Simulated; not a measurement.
**CrClO**

Level of theory: DFT, r²SCAN, scalar-relativistic, collinear spin; plane waves to 500 eV with PAW datasets, Γ-centred 10×8×4 mesh, 0.05 eV Gaussian smearing. The datasets are the program's generated set soft_2.

```
CELL_PARAMETERS angstrom
3.19234 0.00000 0.00000
0.00000 3.86052 0.00000
0.00000 0.00000 8.02965
ATOMIC_POSITIONS crystal
Cl 0.00000 0.50000 0.68451
Cl 0.50000 0.00000 0.31549
Cr 0.00000 0.00000 0.10468
Cr 0.50000 0.50000 0.89532
O 0.50000 0.00000 0.94872
O 0.00000 0.50000 0.05128
```

The chain of runs began from a structure of the Materials Project database, expanded in volume; all values here are this work's own. Such entries can be computed or ordered models and not known phases.

Magnetic state: ferromagnetic, site spin moments Cr 2.45 μB.

The run above is the reference. The same cell was run again with other input settings; several of them aren't fit for production, so the rows show the settings' effect and aren't properties of the material.

```tsv
keys changed	outcome	ΔE (meV/atom)	P (GPa)	gap on the mesh (eV)	cell moment (μB)	largest force component (eV/Å)	SCF iterations	rough core-seconds	new warnings
none (reference)	converged	0.0	0.0	1.57	6.00	0.003	–	–	–
crystal.symmetry: {"detect": false}; hamiltonian.pseudopotentials: {"kind": "nc"}; scf.n_extra_bands: 16	converged	–	-7.7	2.03	6.00	0.516	14	500	cutoff below recommended
hamiltonian.hubbard: {"sites": [{"species": "Cr", "l": "d", "u_eff": 4.0}], "double_counting": "fll"}	converged	–	2.8	2.57	6.00	0.263	23	170	–
accuracy: "low"	converged	0.0	0.0	1.57	6.00	0.003	15	120	–
```

ΔE is the energy with the smearing extrapolated to zero. It is left out where the change alters the Hamiltonian or the spin treatment. The varied runs start from atomic densities (corrected by the program's trained start where that serves), with the default search for lower states unless a row changes it, while the reference went on from a saved state, so a magnet may end in another state whatever the setting.

Problem. What happens with these changes: basis.ecutwfc: 500 → "300 eV"; scf.n_extra_bands: 1?

Solution. outcome refused, SCF iterations 0, rough core-seconds 0.18. Message: inconsistent input (scf.n_extra_bands): n_bands = 28 cannot host the net starting moment |Σ_I m_I| = 6.0000 μB: with N_el = 54 the majority spin channel must hold (N_el + |M|)/2 = 30.0000 electrons at no more than one per band — at least 30 bands (28 bands cap the reachable moment at 2·n_bands − N_el = 2.0000 μB); …

Problem. What happens with these changes: kpoints.mp_grid.grid: [10, 8, 4] → [7, 5, 3]; basis.ecutrho_ratio: 4 → 12?

Solution. outcome converged, ΔE (meV/atom) 0.3, P (GPa) 0.0, gap on the mesh (eV) 1.61, cell moment (μB) 6.00, largest force component (eV/Å) 0.002, SCF iterations 15, rough core-seconds 80.

Other pseudopotential files need their own cutoff; where it is too low, pressure and moments show the cutoff and not the files.

3 further runs (cut off, refused for memory, with changed atoms or starts, or in doubt) are left out.

Of the reference: Kohn–Sham gaps of semilocal functionals lie under measured ones, often by a third or more. The run wasn't fully tested for a lower electronic state. Site moments are of spin, integrated over atomic spheres. The structure is built of weakly bound layers, and this functional has no dispersion term, so their spacing and all that hangs on it (volume, the soft elastic constants, low modes, dielectric constants) are poorly given.
